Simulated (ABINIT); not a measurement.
Crystal: CsH.

```
CELL_PARAMETERS angstrom
3.81841 0.00000 0.00000
0.00000 3.81841 0.00000
0.00000 0.00000 3.81841
ATOMIC_POSITIONS crystal
Cs 0.00000 0.00000 0.00000
H 0.50000 0.50000 0.50000
```

The cell comes from a database or a generator and needn't be the stable form of this composition.

| Quantity | Value |
| --- | --- |
| Program | ABINIT 10.8.3 (patched build) |
| Task | single point |
| Functional | PBE |
| Potentials or basis | JTH PAW PBE v2.0 |
| Cutoff | 680 eV |
| k mesh | 7 × 7 × 7 |
| Occupations | fermi-dirac, width 0.05 eV |
| Spin | no spin polarisation |

On this cell: pressure 0.2 GPa; largest force zero by symmetry; band gap on the k mesh 3.05 eV, indirect (least direct gap 3.17 eV).

The same run follows on a disturbed copy (atoms moved at random, drawn with an rms of 0.05 Å):

```
Cs H
1.0
     3.81841    0.00000    0.00000
     0.00000    3.81841    0.00000
     0.00000    0.00000    3.81841
Cs H
1 1
Direct
  0.98351 0.99981 0.99523
  0.50324 0.49346 0.50538
```

Q: What does the disturbed cell give?

A: The energy moves by +0.7 meV/atom; pressure 0.2 GPa; largest force 0.032 eV/Å; band gap on the k mesh 3.06 eV, indirect (least direct gap 3.17 eV).

Forces in eV/Å, atoms in the order of the input:
```
Cs   0.028 -0.009  0.014
H   -0.028  0.009 -0.014
```

Caveats: spin-orbit coupling is left out, which moves the levels of the heavy elements; an odd mesh through Γ misses points on the zone boundary, where band edges often lie.

Of two timed runs behind this (PBE single point; inputs of 2 atoms), the shorter needed 12 s of wall time and the longer 88 s, on one thread of Arm Neoverse V1. Launch command: `abinit run.abi > log 2>&1`. The hosts were shared with other jobs.
